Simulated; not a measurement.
Structure optimisation: hafnium, hcp

Method: DFT, LDA (PW92), plane waves (420 eV) with PAW, scalar-relativistic. (PAW data from PBE, frozen cores regenerated.)

k-point mesh 11×11×6, Fermi-Dirac smearing 0.1 eV, no spin polarisation. Cell and atoms relax.

Starting structure:

```xyz
2
Lattice="3.1967 0.0000 0.0000 -1.5983 2.7684 0.0000 0.0000 0.0000 5.0578" Properties=species:S:1:pos:R:3 pbc="T T T"
Hf    0.0000    1.8456    1.2645
Hf    1.5983    0.9228    3.7934
```

Problem. What cell does the relaxation end in?

Solution. P6_3/mmc with a = 3.118 Å, c = 4.948 Å (c/a = 1.587); 20.83 Å³ per atom against 22.38 at the start (-6.9 %).

Problem. How much energy does the relaxation gain?

Solution. 38.5 meV per atom.

Path of the relaxation (the plane waves are chosen anew near the end, which can shift the energy a little):

```json
{"step": "0", "E − E(final) (meV/atom)": "38.51", "V (Å³/atom)": "22.380", "P (GPa)": "-7.57", "max force (eV/Å)": "0.000"}
{"step": "1", "E − E(final) (meV/atom)": "0.08", "V (Å³/atom)": "20.973", "P (GPa)": "-0.79", "max force (eV/Å)": "0.000"}
{"step": "2", "E − E(final) (meV/atom)": "-0.30", "V (Å³/atom)": "20.820", "P (GPa)": "0.07", "max force (eV/Å)": "0.000"}
{"step": "3", "E − E(final) (meV/atom)": "-0.30", "V (Å³/atom)": "20.833", "P (GPa)": "0.00", "max force (eV/Å)": "0.000"}
{"step": "4", "E − E(final) (meV/atom)": "0.00", "V (Å³/atom)": "20.833", "P (GPa)": "0.00", "max force (eV/Å)": "0.000"}
```

A run of the calculation behind this (2 atoms in its input) needed 13 s on 4 threads (processor not recorded). The program was a development build.
